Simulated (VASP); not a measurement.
# NbRu (P4/mmm) in VASP: reference runs, part 2 of 2

VASP 6.6.1.

## Step 4: Equation of state, PBEsol, 14.60 Å³/atom (volume scaled by 0.96)

The input, INCAR:

```
SYSTEM = NbRu
  PREC = Accurate
  ENCUT = 520
  EDIFF = 1E-7
  ISMEAR = -1
  SIGMA = 0.05
  LREAL = .FALSE.
  LASPH = .TRUE.
  NELM = 60
  ALGO = Normal
  ISIF = 2
  LWAVE = .FALSE.
  LCHARG = .FALSE.
  GGA = PS
  NBANDS = 20
```

The input, KPOINTS:

```
Automatic mesh
0
G
  9 9 8
  0 0 0
```

The input, POSCAR:

```
NbRu
1.0
    2.9594544892      0.0000000000      0.0000000000
    0.0000000000      2.9594544892      0.0000000000
    0.0000000000      0.0000000000      3.3343187245
Ru Nb
1 1
Direct
    0.5000000000      0.5000000000      0.5000000000
    0.0000000000      0.0000000000      0.0000000000
```

Run with:

```bash
$ cat potpaw_PBE.64/Ru_pv/POTCAR potpaw_PBE.64/Nb_sv/POTCAR > POTCAR
$ mpirun -np 1 vasp_std > vasp.out
```

Results (log left out):

```
Free energy            : -21.3891 eV
Pressure               : 16.5 GPa
Band gap on the k mesh : none (metal or under the smearing width)
```

Caveat: the PAW data sets were made with another functional, which shifts forces and pressure a little.

## Step 5: Equation of state, PBEsol, 14.91 Å³/atom (volume scaled by 0.98)

INCAR is that of step 4.

KPOINTS is that of step 4.

The input, POSCAR:

```
NbRu
1.0
    2.9798651651      0.0000000000      0.0000000000
    0.0000000000      2.9798651651      0.0000000000
    0.0000000000      0.0000000000      3.3573147527
Ru Nb
1 1
Direct
    0.5000000000      0.5000000000      0.5000000000
    0.0000000000      0.0000000000      0.0000000000
```

Run with:

```bash
$ cat potpaw_PBE.64/Ru_pv/POTCAR potpaw_PBE.64/Nb_sv/POTCAR > POTCAR
$ mpirun -np 1 vasp_std > vasp.out
```

It converged, with:

| Item | Value |
| --- | --- |
| Free energy | -21.4401 eV |
| Pressure | 10.2 GPa |
| Band gap on the k mesh | none (metal or under the smearing width) |

Caveat: the PAW data sets were made with another functional, which shifts forces and pressure a little.

## Step 6: Equation of state, PBEsol, 15.51 Å³/atom (volume scaled by 1.02)

INCAR is that of step 5.

KPOINTS is that of step 5.

The input, POSCAR:

```
NbRu
1.0
    3.0198681287      0.0000000000      0.0000000000
    0.0000000000      3.0198681287      0.0000000000
    0.0000000000      0.0000000000      3.4023847583
Ru Nb
1 1
Direct
    0.5000000000      0.5000000000      0.5000000000
    0.0000000000      0.0000000000      0.0000000000
```

Potentials or basis: VASP PAW PBE potentials, release 64 (Ru_pv, Nb_sv).

Run with:

```bash
$ cat potpaw_PBE.64/Ru_pv/POTCAR potpaw_PBE.64/Nb_sv/POTCAR > POTCAR
$ mpirun -np 1 vasp_std > vasp.out
```

It converged, with:

* Free energy: -21.4752 eV
* Pressure: -0.8 GPa
* Band gap on the k mesh: none (metal or under the smearing width)

Caveat: the PAW data sets were made with another functional, which shifts forces and pressure a little.

## Step 7: Equation of state, PBEsol, 15.82 Å³/atom (volume scaled by 1.04)

INCAR is that of step 6.

KPOINTS is that of step 6.

The input, POSCAR:

```
NbRu
1.0
    3.0394782115      0.0000000000      0.0000000000
    0.0000000000      3.0394782115      0.0000000000
    0.0000000000      0.0000000000      3.4244787849
Ru Nb
1 1
Direct
    0.5000000000      0.5000000000      0.5000000000
    0.0000000000      0.0000000000      0.0000000000
```

Run with:

```bash
$ cat potpaw_PBE.64/Ru_pv/POTCAR potpaw_PBE.64/Nb_sv/POTCAR > POTCAR
$ mpirun -np 1 vasp_std > vasp.out
```

The run converged. Its results:

| Quantity | Value |
| --- | --- |
| Free energy | -21.4637 eV |
| Pressure | -5.5 GPa |
| Band gap on the k mesh | none (metal or under the smearing width) |

Caveat: the PAW data sets were made with another functional, which shifts forces and pressure a little.

## Step 8: Equation of state, PBEsol, 16.12 Å³/atom (volume scaled by 1.06)

INCAR is that of step 7.

KPOINTS is that of step 7.

The input, POSCAR:

```
NbRu
1.0
    3.0588384673      0.0000000000      0.0000000000
    0.0000000000      3.0588384673      0.0000000000
    0.0000000000      0.0000000000      3.4462913398
Ru Nb
1 1
Direct
    0.5000000000      0.5000000000      0.5000000000
    0.0000000000      0.0000000000      0.0000000000
```

Run with:

```bash
$ cat potpaw_PBE.64/Ru_pv/POTCAR potpaw_PBE.64/Nb_sv/POTCAR > POTCAR
$ mpirun -np 1 vasp_std > vasp.out
```

It converged, with:

```
Free energy            : -21.4352 eV
Pressure               : -9.7 GPa
Band gap on the k mesh : none (metal or under the smearing width)
```

Caveat: the PAW data sets were made with another functional, which shifts forces and pressure a little.

## Step 9: Single point, PBEsol (atoms moved at random, drawn with an rms of 0.05 Å)

INCAR is that of step 8.

KPOINTS is that of step 8.

The input, POSCAR:

```
NbRu
1.0
    3.0000000000      0.0000000000      0.0000000000
    0.0000000000      3.0000000000      0.0000000000
    0.0000000000      0.0000000000      3.3800000000
Ru Nb
1 1
Direct
    0.4976110000      0.5116280000      0.5102590000
   -0.0117890000     -0.0031510000     -0.0094310000
```

Potentials or basis: VASP PAW PBE potentials, release 64 (Ru_pv, Nb_sv).

Run with:

```bash
$ cat potpaw_PBE.64/Ru_pv/POTCAR potpaw_PBE.64/Nb_sv/POTCAR > POTCAR
$ mpirun -np 1 vasp_std > vasp.out
```

It converged, with:

* Free energy: -21.4512 eV
* Pressure: 5.0 GPa
* Largest force: 0.383 eV/Å
* Band gap on the k mesh: none (metal or under the smearing width)

Forces on the atoms (eV/Å):
```
Ru  -0.143 -0.221 -0.279
Nb   0.143  0.221  0.279
```

Stress tensor (GPa, compression positive):
```
5.85 0.04 0.04
0.04 5.62 0.06
0.04 0.06 3.47
```

Levels at points of the mesh, in eV from the Fermi level:
| k point | band 9 | band 10 | band 11 | band 12 | band 13 | band 14 | band 15 | band 16 | band 17 | band 18 |
| --- | --- | --- | --- | --- | --- | --- | --- | --- | --- | --- |
| (0.00, 0.00, 0.00) | -5.95 | -5.69 | -2.38 | -2.36 | -1.36 | 0.25 | 1.68 | 3.85 | 4.02 | 4.05 |
| (0.00, 0.00, 0.50) | -4.39 | -4.05 | -2.66 | -1.66 | -1.58 | -0.71 | 0.12 | 0.65 | 0.67 | 2.64 |

Caveat: the PAW data sets were made with another functional, which shifts forces and pressure a little.

## Step 10: Equation of state, PBEsol

Potentials or basis: VASP PAW PBE potentials, release 64 (Ru_pv, Nb_sv).

This step only gathers the single runs of the series.

What came out:

```yaml
Equilibrium_volume: 15.47 Å³/atom
Bulk_modulus_at_fixed_shape_and_positions: 254 GPa
Pressure_derivative_of_the_bulk_modulus: 4.2
```

Energy against volume, from the lowest point:
| volume (Å³/atom) | energy (meV/atom) |
| --- | --- |
| 14.297 | 81.35 |
| 14.602 | 43.07 |
| 14.906 | 17.57 |
| 15.210 | 3.60 |
| 15.514 | 0.00 |
| 15.818 | 5.79 |
| 16.123 | 20.03 |

Caveat: the cell was scaled at fixed shape and fractional positions, which overstates the stiffness of a crystal with free parameters, most of all of layers and chains; the PAW data sets were made with another functional, which shifts forces and pressure a little.

## Step 11: Overview

```csv
task,cell,gap on the mesh (eV),pressure (GPa)
single point,as given,none,4.4
single point,"atoms moved at random, drawn with an rms of 0.05 Å",none,5.0
equation of state,as given,-,-
```

Alike in all rows: level PBEsol; potentials or basis VASP PAW PBE potentials, release 64 (Ru_pv, Nb_sv); no spin polarisation; k mesh 9 × 9 × 8; cutoff (eV) 520; smearing fermi-dirac 0.05 eV.

Caveats: the PAW data sets were made with another functional, which shifts forces and pressure a little; the cell was scaled at fixed shape and fractional positions, which overstates the stiffness of a crystal with free parameters, most of all of layers and chains (some runs).

Absolute energies hang on the potentials; compare differences alone.
